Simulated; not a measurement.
ThTi2O6: a ladder of calculations

Cell of run 1: an entry of the Crystallography Open Database (COD), taken as it stands.

```cif
data_ThTi2O6
_symmetry_space_group_name_H-M 'C2/c'
_symmetry_Int_Tables_number 15
_cell_length_a 10.7990
_cell_length_b 8.5700
_cell_length_c 5.1920
_cell_angle_alpha 90.000
_cell_angle_beta 115.290
_cell_angle_gamma 90.000
loop_
_atom_site_label
_atom_site_type_symbol
_atom_site_symmetry_multiplicity
_atom_site_Wyckoff_symbol
_atom_site_fract_x
_atom_site_fract_y
_atom_site_fract_z
Th Th 4 e 0.5000 0.6909 0.7500
Ti Ti 8 f 0.2691 0.0819 0.5598
O7 O 8 f 0.3600 0.0880 0.9700
O11 O 8 f 0.8630 0.9590 0.8470
O15 O 8 f 0.6400 0.7570 0.5300
```

One atom of each set is listed; the run and its k-mesh use a cell of 18 atoms with edges of 6.89, 6.89, 5.19 Å.

Relaxed positions (PBE, cell held):

Th (0.5000, 0.6884, 0.7500)
Ti (0.2705, 0.0819, 0.5623)
O7 (0.3622, 0.0903, 0.9718)
O11 (0.8636, 0.9591, 0.8455)
O15 (0.6395, 0.7581, 0.5308)

All runs are DFT with the program (plane waves and PAW, scalar-relativistic unless spin–orbit coupling is named, Γ-centred meshes, Fermi–Dirac smearing where given) in this cell.

Run 1: PBE, atoms as given; 420 eV, 4×4×5 k-points, smearing 0.02 eV.
Run 2: PBE, atoms relaxed; 420 eV, 4×4×5 k-points, smearing 0.02 eV.
Run 3: r2SCAN, at the relaxed atoms; 500 eV, 4×4×5 k-points, smearing 0.02 eV.
Run 4: PBEsol, at the relaxed atoms; 420 eV, 4×4×5 k-points, smearing 0.02 eV.

| run | Th V_zz (η) | Ti V_zz (η) | O15 V_zz (η) |
| --- | --- | --- | --- |
| 1 | -20.3 (0.58) | -2.69 (0.77) | 1.41 (0.39) |
| 2 | -19.15 (0.77) | -2.97 (0.80) | 1.57 (0.43) |
| 3 | ? | ? | ? |
| 4 | -19.21 (0.73) | -2.94 (0.79) | 1.53 (0.32) |

V_zz in 10²¹ V/m²; 3 of the 5 sets of like atoms are followed.

Problem. Estimate the row of run 3.

Solution. Th: -19.59 (0.82); Ti: -2.93 (0.80); O15: 1.55 (0.58). It lies nearest to run 2, from whose tensors on these sites it differs by 0.95 at most (largest principal value of the difference, on Th). Taken one at a time, the positions of the atoms (as given or relaxed) move the tensors on these sites by up to 2.07 (largest principal value of the change, on Th), the functional (between the two that differ most) by 1.26 (Th).

Leaving out spin–orbit coupling shifts gradients on Th by tens of per cent. In run 1 the atoms aren't at the calculated equilibrium (largest force 0.42 eV/Å). The cell isn't the equilibrium one in run 1 (calculated pressure 5 GPa), and the entry's cell may itself be off.

Run times: 4 timed runs behind this (inputs of 18 atoms) took 39 s to 2.9 min of wall time each, on one thread of Intel Xeon Platinum 8559C (Emerald Rapids). Launch command: `dft run input.yaml --threads 1 --pin off --max-ram 3072MiB --backend cpu --events-out ev --progress --plain --runs-dir out`. The hosts were shared, and the program was a development build.
